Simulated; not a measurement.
# CdBr₂: an elastic constant from a strain scan

These are results of an electronic-structure code, DFT PBEsol, scalar-relativistic, plane waves, PAW, not measurements. Cutoff 420 eV, Γ-centred 6×6×6 k-points, Gaussian smearing of 0.05 eV. No spin polarisation. Energies are free energies at this smearing, counted from the undisturbed cell; pressure is positive in compression.

Reference structure (as given, not relaxed at this level; it stands at 0.6 GPa, and it needn't be the usual structure):

```xyz
3
Lattice="1.9750 1.1403 6.2233 -1.9750 1.1403 6.2233 0.0000 -2.2805 6.2233" Properties=species:S:1:pos:R:3 pbc="T T T"
Cd    0.0000    0.0000    0.0000
Br    0.0000    0.0000    4.6675
Br    0.0000    0.0000   14.0025
```

The cell holds layers and no dispersion correction was added, so their binding is poorly described.

The cell is strained by ε times the Voigt pattern (0, 0, 0, 1, 0, 0) (xx, yy, zz, yz, xz, xy; engineering shear) with fractional coordinates fixed. The cell holds 3 atoms in V0 = 84.09 Å³. The stress column is τ = (1/V0) dE/dε, got from the stress tensor σ (compression positive) at each point as −det(1 + εP) σ : P(1 + εP)⁻¹, with P the pattern as a tensor.

| ε | ΔE (meV/atom) | τ (GPa) |
| --- | --- | --- |
| -0.0300 | 1.418 | -0.542 |
| -0.0200 | 0.629 | -0.360 |
| -0.0100 | 0.157 | -0.179 |
| 0.0000 | 0.000 | 0.000 |
| 0.0100 | 0.159 | 0.179 |
| 0.0200 | 0.627 | 0.357 |
| 0.0300 | 1.409 | 0.537 |
| 0.0350 | 1.918 | 0.627 |
| 0.0400 | ? | ? |

Problem. Which combination of elastic constants does this scan measure, and how large is it?

Solution. For small ε, τ = τ0 + Kε with K = pᵀCp, which for this pattern is C44 in the Cartesian frame shown. The parabola through τ at ε = -0.0100, 0 and 0.0100 has slope K = 17.9 GPa at zero. The energies per cell, E = NΔE, of the same two points give K = 2[E(ε₊)/ε₊ − E(ε₋)/ε₋]/[(ε₊ − ε₋)V0] = 18.1 GPa, in agreement. These are clamped-ion values. The start is under stress, which shifts K from the elastic constant by about the size of that stress.

Problem. Predict the withheld row at ε = 0.0400 from the harmonic law, and compare.

Solution. ΔE = V0(τ0 ε + Kε²/2)/N = 2.505 meV/atom and τ = 0.72 GPa. The calculation gives 2.506 meV/atom and 0.72 GPa, a miss of 0.01 meV/atom at most, so the harmonic law still holds here.

Forces appear on the atoms along this scan, and letting them relax would lower the energy and soften the response.

Time and hardware: 9 of the runs behind this (PBEsol single point; inputs of 3 atoms) took 3.4 to 9.3 s of wall time each (median 6.5 s), on one thread of Arm Neoverse V1. Launch command: `dft run input.yaml --threads 1 --pin off --max-ram 2560MiB --backend cpu --events-out ev --progress --plain --runs-dir out`. The hosts were shared with other jobs. The program was a development build.
